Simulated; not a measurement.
**What DFT gives for YbSn**

```
CELL_PARAMETERS angstrom
4.92964 4.92964 0.00000
0.00000 4.92964 4.37307
4.92964 0.00000 4.37307
ATOMIC_POSITIONS crystal
Sn 0.00000 0.00000 0.00000
Sn 0.50000 0.50000 0.50000
Sn 0.00000 0.50000 0.50000
Sn 0.50000 0.00000 0.00000
Yb 0.00000 0.50000 0.00000
Yb 0.50000 0.00000 0.50000
Yb 0.00000 0.00000 0.50000
Yb 0.50000 0.50000 0.00000
```

Single point with PBE, collinear spin. Cutoff 420 eV, PAW datasets, 5×5×5 Γ-centred k mesh, fermi-dirac filling (width 0.1 eV).

The state carries no moments; the state need not be the lowest.

(1) Describe some of the short contacts.

(2) Give the Bader charges.

(3) Is the cell too large or too small?

(4) Is there a gap?

Origin: a database entry at a rescaled volume. Caveats: the input typed no starting moments; f levels without a U or exact exchange are poorly placed.

Results:

(1) Sn–Yb at 3.29 Å: least valence density 0.14 e/Å³ and ELF 0.14 there. Sn–Sn at 3.49 Å: least valence density 0.14 e/Å³ and ELF 0.39 there. Yb–Yb at 3.49 Å: least valence density 0.08 e/Å³ and ELF 0.08 there. These are pseudo-fields; inside the PAW spheres they differ from the all-electron ones.

(2) Bader charges in e: Yb +1.14, Sn -1.14. In the mean Yb gives up most and Sn takes most.

(3) The pressure is 1.1 GPa (compression positive), so with the atoms held at these fractions the cell would first expand.

(4) It is a metal, with about 5.7 states/eV a cell as the mean within 0.25 eV of the Fermi level, mostly Yb f (38 %), Sn p (29 %) and Yb d (23 %).

The run behind this (8 atoms in its input) needed 2 min of wall time on one thread (processor not recorded). The program was a development build.
